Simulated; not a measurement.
LiAlO$_{2}$: what symmetry allows forces and stress to be

```yaml
crystal:
  lattice:
    - [1.42045, 0.83235, 4.89572]
    - [-1.49803, 0.77648, 4.92832]
    - [-0.08717, -1.75212, 4.93657]
  atoms:
    - { symbol: Li, position: [0.00000, 0.00000, 0.00000] }
    - { symbol: Al, position: [0.50000, 0.50000, 0.50000] }
    - { symbol: O, position: [0.22129, 0.26007, 0.24811] }
    - { symbol: O, position: [0.77871, 0.73993, 0.75189] }
```

Level of theory: DFT PBEsol, scalar-relativistic, plane waves, PAW.

Cutoff 420 eV; k points 9×9×9 on the computed 4-atom cell (Γ-centred); Gaussian smearing, width 0.02 eV; no spin polarisation.

This distorted cell has space group P-1, with 2 operations.

Task: Without a calculation: in which directions can each atom feel a force?

Result: A force must be left unchanged by every operation that keeps its atom in place, so it lies in the space that those operations leave fixed. Atoms that the group maps onto each other feel forces of one size.
| atom | site symmetry | operations at the site | equivalent to atom | allowed force (Cartesian) |
| --- | --- | --- | --- | --- |
| Li1 | -1 | 2 | 1 | none |
| Al2 | -1 | 2 | 2 | none |
| O3 | 1 | 1 | 3 | any direction |
| O4 | 1 | 1 | 3 | any direction |

That leaves 3 independent force components of 12. A relaxation in this cell that keeps the symmetry moves the atoms in these directions alone.

Task: And the stress tensor?

Result: It must be invariant under the point group, which leaves 6 independent components.

Task: Do the computed values obey this?

Result: Yes. Forces (eV/Å):
```
Li1  0.000  0.000  0.000
Al2  0.000  0.000  0.000
O3   0.430  0.058 -1.941
O4  -0.430 -0.058  1.941
```

Stress (GPa, compression positive, xx yy zz yz xz xy): -22.14 -21.28 -21.79 1.08 5.30 -6.70. The program imposes the same operations on density, forces and stress, so this confirms the analysis and is no independent test of the calculation.

The PBEsol single point behind this (4 atoms in its input) took 7.9 s on one thread (processor not recorded). The program was a development build.
